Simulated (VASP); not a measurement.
NbAs2, 6 atoms in the cell. Symmetry: C2/m, No. 12, monoclinic system. The conventional cell has a = 9.368 Å, b = 3.396 Å, c = 7.799 Å, α = 90.00°, β = 119.42°, γ = 90.00°. Nb (site symmetry m) has 8 As at 2.66 to 2.74 Å and 1 Nb at 3.04 Å as nearest neighbours. As (site symmetry m) has 5 Nb at 2.70 to 2.74 Å and 3 As at 2.98 to 3.07 Å as nearest neighbours. Around As (site symmetry m) lie 1 As at 2.44 Å and 3 Nb at 2.66 to 2.67 Å. 

| Item | Value |
| --- | --- |
| Program | VASP 6.6.1 |
| Task | single point |
| Functional | PBE |
| Potentials or basis | VASP PAW PBE potentials, release 64 (Nb_sv, As) |
| Cutoff | 520 eV |
| k mesh | 9 × 9 × 4 |
| Occupations | fermi-dirac, width 0.05 eV |
| Spin | no spin polarisation |
| Dipole correction | no |
| Further INCAR settings | ALGO = Fast; EDIFF = 1e-07; NBANDS = 32 |

Potentials or basis: VASP PAW PBE potentials, release 64 (Nb_sv, As).

The run is started by

```bash
$ cat potpaw_PBE.64/Nb_sv/POTCAR potpaw_PBE.64/As/POTCAR > POTCAR
$ mpirun -np 1 vasp_std > vasp.out
```

Hardware: 1 thread of Intel(R) Xeon(R) 6975P-C (Granite Rapids), on a shared host.

Q: How long does it take, and how much memory?

A: Run time: 15 min on 1 thread of Intel(R) Xeon(R) 6975P-C (Granite Rapids) (shared host), peak memory 0.48 GiB. Counts: scf iterations 30, k points 95.
